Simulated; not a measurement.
Equation of state of LuPt3

```xyz
4
Lattice="4.0270 0.0000 0.0000 0.0000 4.0270 0.0000 0.0000 0.0000 4.0270" Properties=species:S:1:pos:R:3 pbc="T T T"
Lu    0.0000    0.0000    0.0000
Pt    0.0000    2.0135    2.0135
Pt    2.0135    0.0000    2.0135
Pt    2.0135    2.0135    0.0000
```

Conventional cell: a = 4.027 Å, b = 4.027 Å, c = 4.027 Å, α = 90.00°, β = 90.00°, γ = 90.00°. Lu (atom 1) is surrounded by 12 Pt at 2.85 Å. Pt (atom 2) has 4 Lu at 2.85 Å and 8 Pt at 2.85 Å as nearest neighbours.

The cell comes from COD entry 1523563, which wasn't checked; take it as a given geometry.

Spin polarisation is left out, and whether a magnetic state lies lower isn't shown here.

No spin–orbit coupling, which matters for the heavy atoms here.

All numbers are computed: DFT, LDA, all-electron LAPW, scalar-relativistic; DFT, LDA, PAW with the program's default frozen-core files, scalar-relativistic.

For LAPW: a Γ-centred 8×8×8 k mesh, Fermi–Dirac smearing of 0.03 eV, basis error target 1 meV/atom, no spin polarisation. PAW takes a cutoff of 420 eV at this cell (files made with PBE, cores remade for this functional). The runs share mesh, smearing and spin set-up. Plane-wave (PAW) pressures include the program's estimate of the Pulay term.

The cell above is scaled evenly, with fractional coordinates and shape held.

| V/V(cell) | V (Å³/atom) | P, LAPW (GPa) | P, PAW (GPa) | free energy over the lowest listed, PAW (meV/atom) |
| --- | --- | --- | --- | --- |
| 0.9400 | 15.347 | 9.02 | 9.00 | 15.0 |
| 0.9600 | 15.673 | 3.58 | 3.56 | 2.3 |
| 0.9800 | 16.000 | -1.21 | -1.22 | 0.0 |
| 0.9900 | 16.163 | -3.39 | -3.40 | 2.4 |
| 1.0000 | 16.326 | -5.43 | -5.44 | 6.9 |
| 1.0100 | 16.489 | -7.34 | -7.35 | 13.4 |
| 1.0200 | 16.653 | ? | ? | ? |
| 1.0400 | 16.979 | -12.43 | -12.44 | 43.9 |
| 1.0600 | 17.306 | -15.34 | -15.34 | 72.3 |

**Question.** Fill in the row V/V(cell) = 1.0200.

**Answer.** P, LAPW (GPa) = -9.15, P, PAW (GPa) = -9.15, free energy over the lowest listed, PAW (meV/atom) = 21.8.

**Question.** What do Birch–Murnaghan fits to the pressures give?

**Answer.** LAPW: V0 = 15.91 Å³/atom, B0 = 226 GPa, B0′ = 5.1; PAW: V0 = 15.91 Å³/atom, B0 = 226 GPa, B0′ = 5.1.

PAW's V0 lies -0.01 % from the all-electron value and its B0 0.0 %. Symmetry fixes shape and coordinates here, so this is the relaxed modulus.

Timing: 18 timed runs behind this (inputs of 4 atoms) needed 9.6 s to 4.1 min of wall time each (median 86 s), on one thread of Arm Neoverse V1 or Arm Neoverse V2. Launch command: `dft run input.yaml --threads 1 --pin off --max-ram 4096MiB --backend cpu --events-out ev --progress --plain --runs-dir out`. The hosts were shared with other jobs. The program was a development build.
